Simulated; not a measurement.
Input, command and steps of a relaxation.

```yaml
crystal:
  lattice:
    - [0.0, 2.520907564, -2.520907564]
    - [5.041815128, 0.0, 0.0]
    - [-2.520907564, -5.041815128, -2.520907564]
  atoms:
    - { symbol: Hf, position: [1.0, 0.0, 1.0] }
    - { symbol: Hf, position: [0.3333333333, 0.3333333333, 0.6666666667] }
    - { symbol: Hf, position: [0.6666666667, 0.6666666667, 0.3333333333] }
    - { symbol: C, position: [0.0, 0.5, 0.0] }
    - { symbol: C, position: [0.3333333333, 0.8333333333, 0.6666666667] }
    - { symbol: Sn, position: [0.6666666667, 0.1666666667, 0.3333333333] }
basis:
  ecutwfc: 420
kpoints:
  mp_grid: { grid: [10, 10, 10] }
hamiltonian:
  xc: pbe
scf:
  occupations: { method: gaussian, width: 0.1 }
output:
  forces: true
  stress: true
  eigenvalues: true
relax:
  adjacent_minimum: "off"
  f_tol: 0.015
  max_steps: 60
  cell: { stress_tol: 0.15 }
```

```bash
dft run input.yaml --threads 1 --pin off --max-ram 2560MiB --backend cpu --events-out ev --progress --plain --runs-dir out
```

These are results of DFT PBE, scalar-relativistic, plane waves, PAW, not measurements.

Of 10 frames 9 are shown, positions in Å and forces in eV/Å; the SCF threshold varies from step to step. Steps run on the plane waves of an earlier cell, with a Pulay correction in the pressure. The basis is chosen afresh for the last frame, the zero of the energies, and at times for earlier ones too; energy and pressure step there, also at an unchanged geometry.

```xyz
6
Lattice="0.0000 2.5209 -2.5209 5.0418 0.0000 0.0000 -2.5209 -5.0418 -2.5209" Properties=species:S:1:pos:R:3:forces:R:3 pbc="T T T" step=1 free_energy_over_end_meV_per_atom=610.93 pressure_GPa=10.14
Hf   -2.5209   -2.5209   -5.0418    0.0000    5.3764    5.3764
Hf    0.0000   -2.5209   -2.5209    0.0000   -5.3764   -5.3764
Hf    2.5209    0.0000   -2.5209    0.0000    0.0000    0.0000
C     2.5209    0.0000    0.0000    0.0000   -0.0503   -0.0503
C     2.5209   -2.5209   -2.5209    0.0000    0.0503    0.0503
Sn    0.0000    0.0000   -2.5209    0.0000    0.0000    0.0000
6
Lattice="0.0000 2.5350 -2.5350 5.0784 0.0000 0.0000 -2.5392 -5.0661 -2.5311" Properties=species:S:1:pos:R:3:forces:R:3 pbc="T T T" step=2 free_energy_over_end_meV_per_atom=249.33 pressure_GPa=1.07
Hf   -2.5392   -2.3926   -4.9276    0.0000    2.4504    2.4504
Hf    0.0000   -2.6709   -2.6709    0.0000   -2.4504   -2.4504
Hf    2.5392    0.0013   -2.5337    0.0000    0.0000    0.0000
C     2.5392   -0.0083   -0.0083    0.0000    0.1450    0.1450
C     2.5392   -2.5241   -2.5241    0.0000   -0.1450   -0.1450
Sn    0.0000    0.0013   -2.5337    0.0000    0.0000    0.0000
6
Lattice="0.0000 2.4120 -2.4120 5.1405 0.0000 0.0000 -2.5703 -5.0387 -2.6268" Properties=species:S:1:pos:R:3:forces:R:3 pbc="T T T" step=3 free_energy_over_end_meV_per_atom=66.98 pressure_GPa=5.71
Hf   -2.5703   -2.3568   -4.7687    0.0000    0.5635    0.5635
Hf    0.0000   -2.8251   -2.8251    0.0000   -0.5635   -0.5635
Hf    2.5703   -0.0716   -2.4836    0.0000    0.0000    0.0000
C     2.5703   -0.0012   -0.0012    0.0000   -0.3440   -0.3440
C     2.5703   -2.5540   -2.5540    0.0000    0.3440    0.3440
Sn    0.0000   -0.0716   -2.4836    0.0000    0.0000    0.0000
6
Lattice="0.0000 2.3299 -2.3299 5.2541 0.0000 0.0000 -2.6271 -5.1001 -2.7703" Properties=species:S:1:pos:R:3:forces:R:3 pbc="T T T" step=4 free_energy_over_end_meV_per_atom=25.77 pressure_GPa=5.40
Hf   -2.6271   -2.4236   -4.7535    0.0000   -0.4482   -0.4482
Hf    0.0000   -2.9702   -2.9702    0.0000    0.4482    0.4482
Hf    2.6271   -0.1468   -2.4767    0.0000    0.0000    0.0000
C     2.6271   -0.0203   -0.0203    0.0000   -0.6056   -0.6056
C     2.6271   -2.6032   -2.6032    0.0000    0.6056    0.6056
Sn    0.0000   -0.1468   -2.4767    0.0000    0.0000    0.0000
6
Lattice="0.0000 2.3243 -2.3243 5.4171 0.0000 0.0000 -2.7085 -5.0727 -2.7484" Properties=species:S:1:pos:R:3:forces:R:3 pbc="T T T" step=5 free_energy_over_end_meV_per_atom=3.11 pressure_GPa=2.20
Hf   -2.7085   -2.3976   -4.7219    0.0000   -0.0257   -0.0257
Hf    0.0000   -2.9579   -2.9579    0.0000    0.0257    0.0257
Hf    2.7085   -0.1414   -2.4657    0.0000    0.0000    0.0000
C     2.7085   -0.0712   -0.0712    0.0000   -0.0573   -0.0573
C     2.7085   -2.5358   -2.5358    0.0000    0.0573    0.0573
Sn    0.0000   -0.1414   -2.4657    0.0000    0.0000    0.0000
6
Lattice="0.0000 2.3419 -2.3419 5.4387 0.0000 0.0000 -2.7194 -5.1061 -2.7642" Properties=species:S:1:pos:R:3:forces:R:3 pbc="T T T" step=6 free_energy_over_end_meV_per_atom=2.14 pressure_GPa=-0.74
Hf   -2.7194   -2.4127   -4.7546    0.0000    0.0571    0.0571
Hf    0.0000   -2.9749   -2.9749    0.0000   -0.0571   -0.0571
Hf    2.7194   -0.1408   -2.4827    0.0000    0.0000    0.0000
C     2.7194   -0.0669   -0.0669    0.0000   -0.0476   -0.0476
C     2.7194   -2.5565   -2.5565    0.0000    0.0476    0.0476
Sn    0.0000   -0.1408   -2.4827    0.0000    0.0000    0.0000
6
Lattice="0.0000 2.3380 -2.3380 5.4381 0.0000 0.0000 -2.7191 -5.0954 -2.7574" Properties=species:S:1:pos:R:3:forces:R:3 pbc="T T T" step=7 free_energy_over_end_meV_per_atom=1.69 pressure_GPa=0.00
Hf   -2.7191   -2.4012   -4.7392    0.0000   -0.0029   -0.0029
Hf    0.0000   -2.9738   -2.9738    0.0000    0.0029    0.0029
Hf    2.7191   -0.1398   -2.4778    0.0000    0.0000    0.0000
C     2.7191   -0.0749   -0.0749    0.0000    0.0078    0.0078
C     2.7191   -2.5426   -2.5426    0.0000   -0.0078   -0.0078
Sn    0.0000   -0.1398   -2.4778    0.0000    0.0000    0.0000
6
Lattice="0.0000 2.3380 -2.3380 5.4381 0.0000 0.0000 -2.7191 -5.0954 -2.7574" Properties=species:S:1:pos:R:3:forces:R:3 pbc="T T T" step=8 free_energy_over_end_meV_per_atom=0.02 pressure_GPa=0.10
Hf   -2.7191   -2.4012   -4.7392    0.0000   -0.0037   -0.0037
Hf    0.0000   -2.9738   -2.9738    0.0000    0.0037    0.0037
Hf    2.7191   -0.1398   -2.4778    0.0000    0.0000    0.0000
C     2.7191   -0.0749   -0.0749    0.0000    0.0063    0.0063
C     2.7191   -2.5426   -2.5426    0.0000   -0.0063   -0.0063
Sn    0.0000   -0.1398   -2.4778    0.0000    0.0000    0.0000
6
Lattice="0.0000 2.3368 -2.3368 5.4432 0.0000 0.0000 -2.7216 -5.0969 -2.7601" Properties=species:S:1:pos:R:3:forces:R:3 pbc="T T T" step=10 free_energy_over_end_meV_per_atom=0.00 pressure_GPa=0.00
Hf   -2.7216   -2.4037   -4.7405    0.0000    0.0007    0.0007
Hf    0.0000   -2.9754   -2.9754    0.0000   -0.0007   -0.0007
Hf    2.7216   -0.1411   -2.4779    0.0000    0.0000    0.0000
C     2.7216   -0.0747   -0.0747    0.0000   -0.0002   -0.0002
C     2.7216   -2.5443   -2.5443    0.0000    0.0002    0.0002
Sn    0.0000   -0.1411   -2.4779    0.0000    0.0000    0.0000
```

It took 10 min on 1 thread of Intel(R) Xeon(R) Platinum 8375C CPU @ 2.90GHz (Ice Lake), on a shared host, peak memory 1 GiB.

Spin–orbit coupling is left out, which can shift energies with elements as heavy as these.